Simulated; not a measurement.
Runs of the program on MgSe. It takes space group Fm-3m (No. 225, cubic). Conventional cell: a = 5.451 Å, b = 5.451 Å, c = 5.451 Å, α = 90.00°, β = 90.00°, γ = 90.00°. Se (site symmetry m-3m) is surrounded by 6 Mg at 2.73 Å. Mg (site symmetry m-3m) has 6 Se at 2.73 Å as nearest neighbours.

```csv
task,level,potentials or basis,spin,cell,k mesh,cutoff (eV),smearing,other keys,mesh quality,gap on the mesh (eV),pressure (GPa)
projected density of states,HSE06+D3(BJ),NC,off,as given,4 × 4 × 4,1170,cold 0.05 eV,-,coarse,2.87,-3.8
projected density of states,r2SCAN+D3(BJ)-ATM,built-in PAW,off,volume scaled by 0.92,8 × 8 × 8,500,fixed,-,not flagged,2.64,6.4
electron localisation function,LDA+D3(BJ)-ATM,built-in PAW,"SOC, no magnetisation",volume scaled by 1.25,8 × 8 × 8,420,fermi-dirac 0.15 eV,-,not flagged,(a),(b)
relaxation of the atoms,PBEsol,built-in PAW polarizable,off,"atoms relaxed from: atoms moved at random, drawn with an rms of 0.1 Å",7 × 7 × 7,420,gaussian 0.025 eV,scf.lower_state_search = full; scf.initial_density.chi_scale = 0.3,not flagged,1.98,0.0
```

Fill in the values left out.

(a) 1.01; (b) -12.1.

Caveats: some runs use coarse meshes; the PAW data sets come from PBE, with cores solved anew for the run's functional, which leaves a small shift of forces and pressure (some runs); the thresholds are loose for stress (some runs); the potentials were made for another functional, which shifts forces and pressure (some runs); the dispersion damping was fitted for another functional or another form of the correction (some runs); odd divisions of the mesh miss points on the zone boundary, where band edges often lie, so the gap on the mesh can be too wide (some runs).

A k mesh can miss the band edges, and rows without SOC leave out spin-orbit coupling on Se.

Time and hardware: 4 timed runs behind this (inputs of 2 atoms) needed 5.5 to 64 s of wall time each, on one thread of Arm Neoverse V2. For example: PBEsol relaxation, 64 s. Launch command: `dft run input.yaml --threads 1 --pin off --max-ram 2560MiB --backend cpu --events-out ev --progress --plain --runs-dir out`. The hosts were shared with other jobs. The program was a development build.
